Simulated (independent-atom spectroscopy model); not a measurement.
# HfTe5: what X-rays and electrons would show

What would one expect for HfTe5? Wanted: its photoelectron survey, its fluorescence spectrum, its X-ray refractive index and its thin-foil X-ray spectrum.

The numbers are computed with independent-atom spectroscopy model (version 2): independent atoms, textbook formulas over atomic cross sections; no chemical shifts or fine structure; level and line energies, yields and scattering factors come from tables.

### Step 1. The sample

```
formula          : HfTe5
density          : 6.858 g/cm³ (from a measured cell)
molar mass       : 816.49 g/mol
atoms per volume : 30.3 per nm³
```

| element | atoms (%) | mass (%) |
| --- | --- | --- |
| Hf | 16.7 | 21.9 |
| Te | 83.3 | 78.1 |

### Step 2. Photoelectron survey

Model: photoelectron survey: area = atoms x Dirac-Hartree-Slater cross section x dipole angular factor (unpolarised) x TPP-2M path with the stated gap; tabulated elemental binding energies, no chemical shifts, flat transmission; full shells over 14 eV, above 150 eV kinetic energy and 1 percent.

Settings:

```json
{
  "elements": ["Hf", "Te"],
  "counts": [1, 5],
  "density": 6.858,
  "photon_energy": 9251.7,
  "source_analyser_angle": 54.7,
  "valence_electrons": 34,
  "tpp_gap_parameter": 0.0
}
```

Units: density in g/cm³, photon_energy in eV, source_analyser_angle in degrees, tpp_gap_parameter in eV.

### Step 3. XRF spectrum

Model: primary fluorescence of a thick sample under monochromatic X-rays (Sherman equation, cascade cross sections of xraylib); no secondary enhancement or detector response; lines over 1 keV and 0.3 percent, close pairs merged; depth is the 1/e depth of the way in and out.

Settings:

```json
{
  "elements": ["Hf", "Te"],
  "counts": [1, 5],
  "density": 6.858,
  "photon_energy": 22.163,
  "incidence_angle": 90,
  "take_off_angle": 30
}
```

Units: density in g/cm³, photon_energy in keV, incidence_angle in degrees, take_off_angle in degrees.

### Step 4. Optical constants in the X-ray range

Model: refractive index n = 1 - delta + i beta from Henke atomic scattering factors, independent atoms (rough under about 100 eV); 1/e length of the intensity, critical angle sqrt(2 delta) where beta is under 0.3 delta.

Settings:

```json
{
  "elements": ["Hf", "Te"],
  "counts": [1, 5],
  "density": 6.858,
  "photon_energy": [67.7, 271.0, 1253.6, 1370.0, 2293.2, 2984.3, 6930.3, 12398.4, 17479.3]
}
```

Units: density in g/cm³, photon_energy in eV.

### Step 5. X-ray lines from a thin foil

Model: thin-foil X-ray emission: photons = atoms x relativistic binary-encounter-Bethe cross section (averaged denominator) with Coster-Kronig feeding x tabulated yield and branching; no absorption or detector response; main K, L (from Ca) and M (from Gd) lines over 0.5 percent, close pairs merged.

Settings:

```json
{
  "elements": ["Hf", "Te"],
  "counts": [1, 5],
  "density": 6.858,
  "beam_energy": 200.0,
  "range_end": 10
}
```

Units: density in g/cm³, beam_energy in keV, range_end in keV.

Q: Predict the outcome of this session. Wanted: strongest photoelectron peak; strongest fluorescence line; depth of that line; strongest thin-foil line.

As calculated:

| quantity | value |
| --- | --- |
| strongest photoelectron peak | Te 2p3/2, 4341 eV |
| strongest fluorescence line | Hf Lα1+2, 7.893 keV |
| depth of that line | 2.74 μm |
| δ, β at 17479 eV | 3.76e-06, 1.73e-07 |
| 1/e length at 17479 eV | 32.5 μm |
| critical angle there | 0.157° |
| strongest thin-foil line | Te Lα1+2, 3.768 keV |

**Reading.** The strongest feature of the survey is Te 2p3/2 at 4341 eV. With 83 % of the atoms, Te carries 83 % of the listed signal. At this photon energy non-dipole terms, left out here, change the areas. The strongest feature of the fluorescence is Hf Lα1+2 at 7.893 keV. With 17 % of the atoms, Hf carries 84 % of the listed signal. Hf Lβ1 follows closely at 90 %. The 1/e length at 17479 eV is 1600 times that at 67.70 eV. The strongest feature of the thin-foil spectrum is Te Lα1+2 at 3.768 keV. With 83 % of the atoms, Te carries 69 % of the listed signal. These are estimates from free-atom data; close to edges a real sample differs.
